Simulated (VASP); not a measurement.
## TiAu: core levels with PBEsol

The system is TiAu.

```
Au Ti
1.0
     4.61507    0.00000    0.00000
     0.00000    2.95519    0.00000
     0.00000    0.00000    4.94751
Au Ti
2 2
Direct
  0.25000 0.50000 0.32411
  0.75000 0.50000 0.67589
  0.25000 0.00000 0.82019
  0.75000 0.00000 0.17981
```

The cell is a database's computed one.

```
Program                : VASP 6.6.1
Task                   : core levels
Functional             : PBEsol
Potentials or basis    : VASP PAW PBE potentials, release 64 (Au, Ti_sv)
Cutoff                 : 520 eV
k mesh                 : 7 × 10 × 6
Occupations            : methfessel-paxton, width 0.1 eV
Spin                   : no spin polarisation
Further INCAR settings : ALGO = Fast; EDIFF = 1e-06; NELECT = 47.0
```

```json
{
 "Largest force": "0.103 eV/Å",
 "Band gap on the k mesh": "none (metal or under the smearing width)"
}
```

Forces in eV/Å, atoms in the order of the input:
```
Au   0.000  0.000 -0.102
Au   0.000  0.000  0.103
Ti   0.000  0.000  0.089
Ti   0.000  0.000 -0.089
```

Levels at points of the mesh, in eV from the Fermi level:
| k point | band 21 | band 22 | band 23 | band 24 | band 25 | band 26 | band 27 | band 28 |
| --- | --- | --- | --- | --- | --- | --- | --- | --- |
| (0.00, 0.00, 0.00) | -1.66 | -0.82 | -0.34 | -0.12 | -0.09 | 1.63 | 1.87 | 1.92 |
| (0.00, 0.50, 0.00) | -1.90 | -1.57 | -1.32 | -0.25 | -0.07 | 0.84 | 1.82 | 2.98 |
| (0.00, 0.00, 0.50) | -1.52 | -0.98 | -0.62 | -0.32 | -0.22 | 0.76 | 1.52 | 1.67 |
| (0.00, 0.50, 0.50) | -1.31 | -1.07 | -0.35 | -0.09 | 0.21 | 1.62 | 1.99 | 2.23 |

Core levels (eV, on the scale of the bands):
```csv
atom,levels
1 Au,"1s -80774.0, 2s -14270.7, 2p -12336.9, 3s -3387.4, 3p -2826.7, 3d -2229.3, 4s -745.4, 4p -560.3, 4d -338.8, 4f -93.1, 5s -105.7, 5p -54.8"
2 Au,"1s -80737.8, 2s -14234.1, 2p -12300.3, 3s -3351.4, 3p -2790.8, 3d -2193.1, 4s -718.8, 4p -535.1, 4d -314.7, 4f -70.1, 5s -97.0, 5p -48.2"
3 Ti,"1s -4853.7, 2s -522.1, 2p -429.4"
4 Ti,"1s -4853.7, 2s -522.1, 2p -429.4"
```

It took 5.1 min on 1 thread of Intel(R) Xeon(R) Platinum 8488C (Sapphire Rapids) (shared host), peak memory 0.32 GiB.

Caveat: the cell is charged against a uniform background, so pressure and absolute levels hang on convention; the PAW data sets were made with another functional, which shifts forces and pressure a little. Spin-orbit coupling is left out, which matters for the levels of Au.
